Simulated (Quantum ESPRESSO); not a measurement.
Runs of Quantum ESPRESSO 7.5 on MnH2O2 (Pyrochroite). Symmetry: P-3m1, No. 164, trigonal system. Conventional cell: a = 3.250 Å, b = 3.250 Å, c = 4.480 Å, α = 90.00°, β = 90.00°, γ = 120.00°. Mn (site symmetry -3m) is surrounded by 6 O at 2.13 Å. O (site symmetry 3m) has 1 H at 0.99 Å as nearest neighbours. Around H (site symmetry 3m) lie 1 O at 0.99 Å. 

| task | level | potentials or basis | k mesh | cutoff (eV) | form of the LDA correlation | SCF threshold | symmetry | gap on the mesh (eV) | pressure (GPa) | moment (μB) | largest force (eV/Å) |
| --- | --- | --- | --- | --- | --- | --- | --- | --- | --- | --- | --- |
| band structure | LDA | GBRV 1.5 LDA | 9 × 9 × 6 | 612 | PZ81 | 1e-09 Ry | - | none | 3.0 | 5.00 | 0.36 |
| band structure | PBE | SSSP 1.3 efficiency PBE | 9 × 9 × 6 | 884 | - | 1e-09 Ry | - | 0.28 | (a) | 5.00 | 1.31 |
| band structure | r2SCAN | SG15 PBE 1.2 | 6 × 6 × 4 | 1197 | - | 1e-08 Ry | off | (c) | - | 5.00 | 1.87 |
| band structure | PBEsol | GBRV 1.5 PBEsol | 9 × 9 × 6 | 612 | - | 1e-09 Ry | - | (b) | 7.4 | 5.00 | 0.48 |

Alike in all rows: spin collinear, ferromagnetic start; cell as given; smearing fermi-dirac 0.05 eV.

Q: Fill in the values left out.

A: (a) 10.7; (b) 0.13; (c) 1.13.

Caveats: a cell with one magnetic atom can't hold antiferromagnetic order, which such compounds often take; semilocal functionals often make such compounds metallic where correlation or magnetic order opens a gap, which also shifts bond lengths (some runs); forces of over 1 eV/Å show positions far from the minimum, so gaps and moduli don't describe the material at rest (some runs); the potentials were made for another functional, which shifts forces and pressure (some runs).

A gap of «none» marks a metal or a gap under the smearing width.

Wall times with 5 atoms in the input: PBEsol band structure, 77 s; LDA band structure, 79 s; PBE band structure, 1.8 min; r2SCAN band structure, 13 min. They ran on 2 MPI ranks of Arm Neoverse V1. This isn't a like-for-like benchmark. The hosts were shared, so the times are rough.
